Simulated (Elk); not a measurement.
Files that Elk wrote for TbCu, in atomic units. Computed with DFT, PBE, all-electron APW+lo, Dirac cores, scalar-relativistic bands (Elk 11.2.3 with local patches).

```xyz
2
Lattice="3.4555 0.0000 0.0000 0.0000 3.4555 0.0000 0.0000 0.0000 3.4555" Properties=species:S:1:pos:R:3 pbc="T T T"
Tb    1.7278    1.7278    1.7278
Cu    0.0000    0.0000    0.0000
```

Structure from Materials Project entry mp-1837 (possibly hypothetical), not relaxed further.

Numerical set-up: a Γ-centred 8×8×8 k mesh, Fermi–Dirac smearing of 0.0272 eV, R·Kmax = 8 on the mean sphere radius, lmax = 10, spin-polarised from start moments Tb1 up, ending with a cell moment of 5.87 μB; no run of a second program bears this one out, and levels, gaps and moments can depend on Elk's basis and start.

Where the f shell is localised, expect the real compound to differ from this run without U.

LSJ.OUT

```
Expectation values are computed only over the muffin-tin
Species : 1 (Tb)
 atom : 1
  L :   0.5677793805E-16  0.1226071640E-16  0.3890185158E-15
  S :    0.000000000       0.000000000       2.901679155    
  J :   0.5677793805E-16  0.1226071640E-16   2.901679155    
Species : 2 (Cu)
 atom : 1
  L :   0.3499308272E-17 -0.5823694644E-19  0.2218252234E-15
  S :    0.000000000       0.000000000     -0.9482044878E-02
  J :   0.3499308272E-17 -0.5823694644E-19 -0.9482044878E-02
```

EVALCORE.OUT

```
Species :    1 (Tb), atom :    1
 n =  1, l =  0, k =  1 :   -1903.549759    
 n =  2, l =  0, k =  1 :   -315.1471007    
 n =  2, l =  1, k =  1 :   -299.4414798    
 n =  2, l =  1, k =  2 :   -272.0042934    
 n =  3, l =  0, k =  1 :   -69.69676461    
 n =  3, l =  1, k =  1 :   -62.87409493    
 n =  3, l =  1, k =  2 :   -57.21019393    
 n =  3, l =  2, k =  2 :   -45.46817186    
 n =  3, l =  2, k =  3 :   -44.23277719    
 n =  4, l =  0, k =  1 :   -13.57890827    
 n =  4, l =  1, k =  1 :   -10.90511723    
 n =  4, l =  1, k =  2 :   -9.640699145    
 n =  4, l =  2, k =  2 :   -5.238980910    
 n =  4, l =  2, k =  3 :   -5.009932755    
Species :    2 (Cu), atom :    1
 n =  1, l =  0, k =  1 :   -324.8599100    
 n =  2, l =  0, k =  1 :   -38.71002302    
 n =  2, l =  1, k =  1 :   -33.86851389    
 n =  2, l =  1, k =  2 :   -33.11538903    
 n =  3, l =  0, k =  1 :   -3.875391580
```

LINENGY.OUT

```
Species : 1 (Tb), atom : 1
 APW functions :
  l = 0, energy derivative = 0 :   0.1500000000    
  l = 1, energy derivative = 0 :   0.1500000000    
  l = 2, energy derivative = 0 :   0.1500000000    
  l = 3, energy derivative = 0 :   0.1500000000    
  l = 4, energy derivative = 0 :   0.1500000000    
  l = 5, energy derivative = 0 :   0.1500000000    
  l = 6, energy derivative = 0 :   0.1500000000    
  l = 7, energy derivative = 0 :   0.1500000000    
  l = 8, energy derivative = 0 :   0.1500000000    
  l = 9, energy derivative = 0 :   0.1500000000    
  l = 10, energy derivative = 0 :   0.1500000000    
 local-orbital functions :
  l.o. = 1, l = 0, energy derivative = 0 :   0.1500000000    
  l.o. = 1, l = 0, energy derivative = 1 :   0.1500000000    
  l.o. = 2, l = 1, energy derivative = 0 :   0.1500000000    
  l.o. = 2, l = 1, energy derivative = 1 :   0.1500000000    
  l.o. = 3, l = 2, energy derivative = 0 :   0.1500000000    
  l.o. = 3, l = 2, energy derivative = 1 :   0.1500000000    
  l.o. = 4, l = 3, energy derivative = 0 :   0.1500000000    
  l.o. = 4, l = 3, energy derivative = 1 :   0.1500000000    
  l.o. = 5, l = 3, energy derivative = 0 :   0.1500000000    
  l.o. = 5, l = 3, energy derivative = 0 :   0.2061670059    
  l.o. = 6, l = 0, energy derivative = 0 :   0.1500000000    
  l.o. = 6, l = 0, energy derivative = 0 :   -1.370624261    
  l.o. = 7, l = 1, energy derivative = 0 :   0.1500000000    
  l.o. = 7, l = 1, energy derivative = 0 :  -0.5139610169    
  l.o. = 8, l = 3, energy derivative = 0 :   0.1500000000    
  l.o. = 8, l = 3, energy derivative = 1 :   0.1500000000    
  l.o. = 8, l = 3, energy derivative = 2 :   0.1500000000    
Species : 2 (Cu), atom : 1
 APW functions :
  l = 0, energy derivative = 0 :   0.1500000000    
  l = 1, energy derivative = 0 :   0.1500000000    
  l = 2, energy derivative = 0 :   0.1500000000    
  l = 3, energy derivative = 0 :   0.1500000000    
  l = 4, energy derivative = 0 :   0.1500000000    
  l = 5, energy derivative = 0 :   0.1500000000    
  l = 6, energy derivative = 0 :   0.1500000000    
  l = 7, energy derivative = 0 :   0.1500000000    
  l = 8, energy derivative = 0 :   0.1500000000    
  l = 9, energy derivative = 0 :   0.1500000000    
  l = 10, energy derivative = 0 :   0.1500000000    
 local-orbital functions :
  l.o. = 1, l = 0, energy derivative = 0 :   0.1500000000    
  l.o. = 1, l = 0, energy derivative = 1 :   0.1500000000    
  l.o. = 2, l = 1, energy derivative = 0 :   0.1500000000    
  l.o. = 2, l = 1, energy derivative = 1 :   0.1500000000    
  l.o. = 3, l = 2, energy derivative = 0 :   0.1500000000    
  l.o. = 3, l = 2, energy derivative = 1 :   0.1500000000    
  l.o. = 4, l = 1, energy derivative = 0 :   0.1500000000    
  l.o. = 4, l = 1, energy derivative = 0 :   -2.308587679    
  l.o. = 5, l = 2, energy derivative = 0 :   0.1500000000    
  l.o. = 5, l = 2, energy derivative = 0 :   0.1782354389    
  l.o. = 6, l = 2, energy derivative = 0 :   0.1500000000    
  l.o. = 6, l = 2, energy derivative = 1 :   0.1500000000    
  l.o. = 6, l = 2, energy derivative = 2 :   0.1500000000
```

Problem. The reference level, the Fermi level, lies at 0.27085 Ha. How far below it, in eV, is the 3p1/2 level of the first atom?

Solution. 1718.3 eV.

Time and hardware: the Elk run behind this (2 atoms in its input) needed 3.2 min of wall time on one thread (processor not recorded).
